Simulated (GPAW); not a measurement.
Write an ASE script for GPAW 26.7.0 that does the following.

* Task: equation of state
* Functional: PBE
* Potentials or basis: GPAW PAW data sets (gpaw-data 1.2.1)
* Cutoff: 600 eV
* Basis: pw
* k mesh: 10 × 8 × 7
* Occupations: fermi-dirac, width 0.05 eV
* Spin: no spin polarisation
* Maxiter: 150
* Eos scales: [0.94, 0.96, 0.98, 1.0, 1.02, 1.04, 1.06]

The system is Ga.

```
Ga
1.0
     2.77842    0.00000    0.00000
     0.00000    3.28161    0.00000
    -1.34343    0.00000    3.99027
Ga
2
Cartesian
  -0.6607 2.4612 3.0732
  2.0957 0.8204 0.9171
```

This isn't the form of Ga at room conditions, which is orthorhombic.

One way to write it, as run:

run.py

```python
from ase import Atoms
from ase.eos import EquationOfState
from ase.io import Trajectory
from ase.units import GPa
from gpaw import GPAW, PW

atoms = Atoms(['Ga', 'Ga'],
              cell=[[2.7784220849, 0.0, 0.0],
                    [0.0, 3.28160879, 0.0],
                    [-1.3434310986, 0.0, 3.9902731763]],
              scaled_positions=[[0.13459627, 0.75, 0.77016683],
                                [0.86540373, 0.25, 0.22983317]],
              pbc=True)

traj = Trajectory('eos.traj', 'w')
volumes, energies = [], []
for x in [0.94, 0.96, 0.98, 1.0, 1.02, 1.04, 1.06]:
    a = atoms.copy()
    a.set_cell(atoms.cell * x**(1 / 3), scale_atoms=True)
    calc = GPAW(mode=PW(600),
                xc='PBE',
                kpts={'size': (10, 8, 7), 'gamma': True},
                occupations={'name': 'fermi-dirac', 'width': 0.05},
                nbands=10,
                convergence={'density': 1e-05, 'energy': 1e-05},
                maxiter=150,
                txt=f'eos-{x:.2f}.txt')
    a.calc = calc
    energies.append(a.get_potential_energy(force_consistent=True))
    volumes.append(a.get_volume())
    p = -a.get_stress()[:3].mean() / GPa
    calc.write(f'eos-{x:.2f}.gpw')
    traj.write(a)
    print(f'{x:.2f} {volumes[-1]:10.4f} A^3 {energies[-1]:14.6f} eV {p:9.3f} GPa', flush=True)

v0, e0, B = EquationOfState(volumes, energies, eos='birchmurnaghan').fit()
print(f'V0 = {v0:.4f} A^3, E0 = {e0:.6f} eV, B0 = {B / GPa:.2f} GPa')
```

Potentials or basis: GPAW PAW data sets (gpaw-data 1.2.1), pw.

Command:

```sh
$ OMP_NUM_THREADS=1 python run.py
```

Results of the run:

```yaml
Equilibrium_volume: "19.31 Å³/atom (rough: see the caveat)"
Bulk_modulus_at_fixed_shape_and_positions: 51 GPa (rough)
```

Caveat: the minimum lies near or beyond the end of the volumes run; the cell was scaled at fixed shape and fractional positions, which overstates the stiffness of a crystal with free parameters, most of all of layers and chains.

Run time: 7.3 min on 1 thread of Arm Neoverse N1 (shared host), peak memory 0.27 GiB.
